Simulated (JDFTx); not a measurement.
## YSe: equation of state with PBE

YSe:

```
CELL_PARAMETERS angstrom
0.00000 2.85150 2.85150
2.85150 0.00000 2.85150
2.85150 2.85150 0.00000
ATOMIC_POSITIONS crystal
Y 0.50000 0.50000 0.50000
Se 0.00000 0.00000 0.00000
```

```yaml
Program: JDFTx 1.7.0 (patched build)
Task: equation of state
Functional: PBE
Potentials_or_basis: PseudoDojo-SR-PBE-0.5-standard
Cutoff: 1170 eV
Density_cutoff: 4680 eV
k_mesh: 8 × 8 × 8
Occupations: fermi-dirac, width 0.05 eV
Spin: no spin polarisation
Bands: 20
Density_cutoff_over_wavefunction_cutoff: 4
Max_SCF_steps: 100
SCF_threshold_on_the_energy: 1e-08 Ha
Solver_of_the_electrons: scf
```

```yaml
Equilibrium_volume: 24.04 Å³/atom
Bulk_modulus: 78 GPa
Pressure_derivative_of_the_bulk_modulus: 4.4
```

Energy against volume, from the lowest point:
| volume (Å³/atom) | energy (meV/atom) |
| --- | --- |
| 21.795 | 61.24 |
| 22.258 | 37.15 |
| 22.722 | 19.60 |
| 23.186 | 7.94 |
| 23.649 | 1.59 |
| 24.113 | 0.00 |
| 24.577 | 2.72 |

PBE usually gives volumes a little too large and moduli too small. Zero-point motion and thermal expansion aren't in these numbers.
